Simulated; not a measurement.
Write the native input for the program that does the following.

```
Task                : relaxation of cell and atoms
Functional          : PBE
Potentials or basis : built-in PAW
Cutoff              : 420 eV (not typed: the program's choice for these potentials)
k mesh              : 8 × 8 × 8
Occupations         : fermi-dirac, width 0.05 eV
Spin                : no spin polarisation
```

Crystal: YS.

```
CELL_PARAMETERS angstrom
0.00000 2.74365 2.74365
2.74365 0.00000 2.74365
2.74365 2.74365 0.00000
ATOMIC_POSITIONS crystal
Y 0.50000 0.50000 0.50000
S 0.00000 0.00000 0.00000
```

The input as run:

input.yaml

```yaml
crystal:
  lattice:
    - [0.0, 2.74365, 2.74365]
    - [2.74365, 0.0, 2.74365]
    - [2.74365, 2.74365, 0.0]
  atoms:
    - { symbol: "Y", position: [0.5, 0.5, 0.5] }
    - { symbol: S, position: [0.0, 0.0, 0.0] }
hamiltonian:
  xc: pbe
  pseudopotentials: { kind: paw }
kpoints:
  mp_grid: { grid: [8, 8, 8] }
scf:
  occupations: { method: fermi_dirac, width: 0.05 }
output:
  forces: true
  stress: true
  eigenvalues: true
relax:
  f_tol: 0.01
  max_steps: 40
  cell: { stress_tol: 0.05 }
```

Potentials or basis: built-in PAW.

Launch:

```bash
$ dft run input.yaml --threads 2 --pin off --max-ram 5632MiB --backend cpu --events-out ev --progress --plain --runs-dir out
```

It gave:

```yaml
Relaxed_volume: 21.16 Å³/atom
Relaxed_cell: a = 3.911 Å, b = 3.911 Å, c = 3.911 Å, α = 60.00°, β = 60.00°, γ = 60.00°
Space_group_after_relaxing_to_0.05_Å: Fm-3m (No. 225)
Energy_gained_by_relaxing: 3.6 meV/atom
Ionic_steps: 5
Pressure_after_relaxing: 0.0 GPa
Band_gap_on_the_k_mesh: none (metal or under the smearing width)
```

Caveat: the plane-wave basis is chosen anew once the cell has moved, so the energies of steps on either side of that aren't comparable.

Run time: 4.4 s on 2 threads of Arm Neoverse V1 (shared host), peak memory 0.3 GiB.
